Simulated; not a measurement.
# Levels of theory for TlBiSe2 (R-3m)

All numbers come from an electronic-structure code. No magnetic order and no zero-point or thermal motion.

Structure: TlBiSe2 (R-3m) from a database of computed structures, at its r2SCAN+rVV10 minimum. The symmetry is R-3m (No. 166, trigonal); a = 4.251 Å, c = 22.555 Å in the conventional setting, 29.42 Å³ an atom. Around Tl lie 6 Se at 3.24 Å; around Bi lie 6 Se at 2.96 Å; around Se lie 3 Bi at 2.96 Å and 3 Tl at 3.24 Å.

```cif
data_structure
_symmetry_space_group_name_H-M 'R-3m:H'
_symmetry_Int_Tables_number 166
_cell_length_a 4.2511
_cell_length_b 4.2511
_cell_length_c 22.5554
_cell_angle_alpha 90.000
_cell_angle_beta 90.000
_cell_angle_gamma 120.000
_cell_volume 353.00
loop_
_atom_site_label
_atom_site_type_symbol
_atom_site_symmetry_multiplicity
_atom_site_Wyckoff_symbol
_atom_site_fract_x
_atom_site_fract_y
_atom_site_fract_z
_atom_site_occupancy
Tl1 Tl 3 b 0.33333 0.66667 0.16667 1
Bi1 Bi 3 a 0.00000 0.00000 0.00000 1
Se1 Se 6 c 0.66667 0.33333 0.07312 1
```

Gaps on the r2SCAN+rVV10 cell, each the least over its mesh and the special points:
```json
{"level": "LDA", "k mesh": "8×8×8", "gap (eV)": "0.02", "kind": "direct", "edges": "Γ", "least direct gap (eV)": "0.02"}
{"level": "PBE", "k mesh": "8×8×8", "gap (eV)": "0.12", "kind": "direct", "edges": "Γ", "least direct gap (eV)": "0.12"}
{"level": "PBE+SOC", "k mesh": "8×8×8", "gap (eV)": "0.16", "kind": "direct", "edges": "F", "least direct gap (eV)": "0.16"}
{"level": "r2SCAN", "k mesh": "8×8×8", "gap (eV)": "0.36", "kind": "direct", "edges": "Γ", "least direct gap (eV)": "0.36"}
```
All runs use a smearing of 0.02 eV.
Wave cutoffs: 420 eV, 500 eV (r2SCAN). Gaps under 0.1 eV (LDA) can't be told from a closed one: the bands may be in normal order or already inverted, which a gap's size doesn't show.

With r2SCAN the gap is 0.36 eV and direct, at Γ. Spin-orbit coupling changes the PBE gap by +0.04 eV, to 0.16 eV. With so small a gap spin-orbit coupling can invert the bands, which the size of the gap doesn't show: the edges may have crossed and parted again.

Spin-orbit coupling changes the least gap by +0.04 eV, while at T the distance between the top filled and the lowest empty level goes from 2.07 to 1.40 eV: it reshapes the band edges, and can invert them, so it can't be left out. All these functionals give a gap of the same kind, direct.

Only the levels marked +SOC include spin-orbit coupling.

Timing: 6 timed runs behind this (inputs of 4 atoms) needed 8.3 to 61 s of wall time each (median 20 s), on 2 threads of Arm Neoverse V1 or Arm Neoverse V2. Of these: LDA single point, 8.3 s; PBE band structure, 9.8 s; r2SCAN single point, 19 s; r2SCAN+rVV10 relaxation, 53 s. Launch command: `dft run input.yaml --threads 2 --pin off --max-ram 2211MiB --backend cpu --events-out ev --progress --plain --runs-dir out`. This isn't a like-for-like benchmark. The hosts were shared, so the times are rough. The program was a development build.
